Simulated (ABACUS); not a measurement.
TiH:

```
CELL_PARAMETERS angstrom
2.94749 0.00000 0.00000
0.00000 2.94749 0.00000
0.00000 0.00000 4.56814
ATOMIC_POSITIONS crystal
Ti 0.00000 0.50000 0.00000
Ti 0.50000 0.00000 0.50000
H 0.00000 0.00000 0.75000
H 0.00000 0.00000 0.25000
```

The cell comes from a database or a generator and needn't be the stable form of this composition.

| Item | Value |
| --- | --- |
| Program | ABACUS 3.10.1 |
| Task | single point |
| Functional | PBE |
| Potentials or basis | PseudoDojo NC SR 0.4.1 PBE standard |
| Cutoff | 1143 eV |
| Density cutoff | 4572 eV |
| Basis | plane waves |
| k mesh | 9 × 9 × 6 |
| Occupations | fermi-dirac, width 0.05 eV |
| Spin | no spin polarisation |

On this cell: pressure 1.1 GPa; largest force under 0.003 eV/Å; band gap on the k mesh none (metal or under the smearing width).

The same run follows on a disturbed copy (atoms moved at random, drawn with an rms of 0.05 Å):

```
Ti H
1.0
     2.94749    0.00000    0.00000
     0.00000    2.94749    0.00000
     0.00000    0.00000    4.56814
Ti H
2 2
Cartesian
  -0.0140 1.4726 -0.0123
  1.4351 0.0391 2.2246
  0.0178 -0.0049 3.4834
  -0.0615 -0.0196 1.1388
```

Task: What changes?

Result: The energy (extrapolated to zero smearing) moves by +12.4 meV/atom; pressure 1.5 GPa; largest force 0.631 eV/Å; band gap on the k mesh none (metal or under the smearing width).

Forces on the atoms (eV/Å):
```
Ti  -0.063 -0.045  0.194
Ti   0.060 -0.167  0.585
H   -0.199  0.075 -0.594
H    0.203  0.137 -0.185
```

Stress tensor (GPa, compression positive):
```
 0.11 -0.05 -1.50
-0.05  2.36  0.44
-1.50  0.44  1.95
```

Caveats: there are fewer bands than atomic start orbitals, so a level may be missed at k points of high symmetry.

Timing: of two timed runs behind this (PBE single point; inputs of 4 atoms), the shorter took 19 s of wall time and the longer 98 s, on 4 MPI ranks of Intel Xeon Platinum 8259CL (Skylake/Cascade Lake). Launch command: `OMP_NUM_THREADS=1 mpirun -np 4 abacus > log`. The hosts were shared with other jobs, which can slow a run.
